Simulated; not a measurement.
Runs of the program on Si. All rows change the cell; the cell of one of them follows. The typed cell holds 1 atom: a = 2.663 Å, b = 2.615 Å, c = 2.488 Å, α = 88.18°, β = 90.31°, γ = 122.18°. This isn't the form of Si at room conditions, which is diamond.

| task | level | cell | smearing | target pressure (GPa) | points for each segment of the path | gap on the mesh (eV) | pressure (GPa) |
| --- | --- | --- | --- | --- | --- | --- | --- |
| single point | PBE | cell sheared at random, sigma 0.03, atoms nudged by 0.01 Å | gaussian 0.011 eV | - | - | none | 3.4 |
| relaxation of cell and atoms | PBE | relaxed from: cell sheared at random, sigma 0.03, atoms nudged by 0.01 Å | fermi-dirac 0.05 eV | - | - | none | 0.0 |
| single point | PBE | strained by -4 %; cell sheared at random, sigma 0.03, atoms nudged by 0.01 Å | fermi-dirac 0.05 eV | - | - | none | (a) |
| relaxation of cell and atoms | PBE | relaxed to 30 GPa from: cell sheared at random, sigma 0.03, atoms nudged by 0.01 Å | fermi-dirac 0.05 eV | 30 | - | none | 30.0 |
| band structure | LDA | cell sheared at random, sigma 0.03, atoms nudged by 0.01 Å | fermi-dirac 0.05 eV | - | 14 | none | -0.7 |
| single point | PBE | cell sheared at random, sigma 0.03, atoms nudged by 0.01 Å | fermi-dirac 0.05 eV | - | - | none | 3.4 |
| band structure | PBE | cell sheared at random, sigma 0.03, atoms nudged by 0.01 Å | fermi-dirac 0.05 eV | - | 14 | none | 3.4 |

Alike in all rows: potentials or basis built-in PAW; no spin polarisation; k mesh 12 × 12 × 11; cutoff (eV) 420.

Q: Estimate the missing entries.

A: (a) 4.0.

Caveats: the plane-wave basis is chosen anew once the cell has moved, so the energies of steps on either side of that aren't comparable (some runs); the PAW data sets come from PBE, with cores solved anew for the run's functional, which leaves a small shift of forces and pressure (some runs).

A gap of «none» marks a metal or a gap under the smearing width.

Wall time of the runs: PBE single point (3 runs), 2.8 to 3 s each; PBE band structure, 4.9 s; LDA band structure, 5.1 s; PBE cell relaxation (2 runs), 27 to 32 s each. They ran on 2 threads of Arm Neoverse V1 or Intel Xeon at 2.7 GHz. Launch command: `dft run input.yaml --threads 2 --pin off --max-ram 5632MiB --backend cpu --events-out ev --progress --plain --runs-dir out`. The times give a sense of scale, and aren't a controlled comparison. The hosts were shared, and the program was a development build.
